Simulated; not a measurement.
Here is a calculation.

input.yaml

```yaml
crystal:
  lattice:
    - [3.4333277683, 0.0, 0.0]
    - [-1.7166638842, 2.9733490669, 0.0]
    - [0.0, 0.0, 6.39995]
  atoms:
    - { symbol: Ta, position: [0.0, 0.0, 0.010597] }
    - { symbol: Se, position: [0.6666666667, 0.3333333333, 0.743908] }
    - { symbol: S, position: [0.3333333333, 0.6666666667, 0.245495] }
kpoints:
  mp_grid: { grid: [9, 9, 4] }
  band_path:
    path:
      - [0.0, 0.0, 0.0]
      - [0.5, 0.0, 0.0]
      - [0.3333333333, 0.3333333333, 0.0]
      - [0.0, 0.0, 0.0]
      - [0.0, 0.0, 0.5]
      - [0.5, 0.0, 0.5]
      - [0.3333333333, 0.3333333333, 0.5]
      - [0.0, 0.0, 0.5]
    npoints: 8
scf:
  occupations: { method: fermi_dirac, width: 0.05 }
hamiltonian:
  xc: r2scan
  pseudopotentials: { kind: all_electron, lapw: { basis_error: 0.002 } }
output:
  forces: true
  stress: true
  eigenvalues: true
```

Potentials or basis: all-electron LAPW, scalar-relativistic.

The run is started by

```bash
$ dft run input.yaml --threads 2 --pin off --max-ram 8192MiB --backend cpu --events-out ev --progress --plain --runs-dir out
```

Q: Estimate the band gap along the path.

A: None (metal or under the smearing width).

Q: Predict the largest force.

A: 0.485 eV/Å.

Q: Estimate the pressure.

A: -1.8 GPa.

Forces in eV/Å, atoms in the order of the input:
```
Ta   0.000  0.000 -0.067
Se   0.000  0.000  0.485
S    0.000  0.000 -0.419
```

Caveat: spin-orbit coupling is left out, which moves the levels of the heavy elements.

Time and hardware: the r2SCAN band structure behind this (3 atoms in its input) took 33 s of wall time on 2 threads of Arm Neoverse V2, with a peak memory of 0.52 GiB. The host was shared, and the program was a development build.
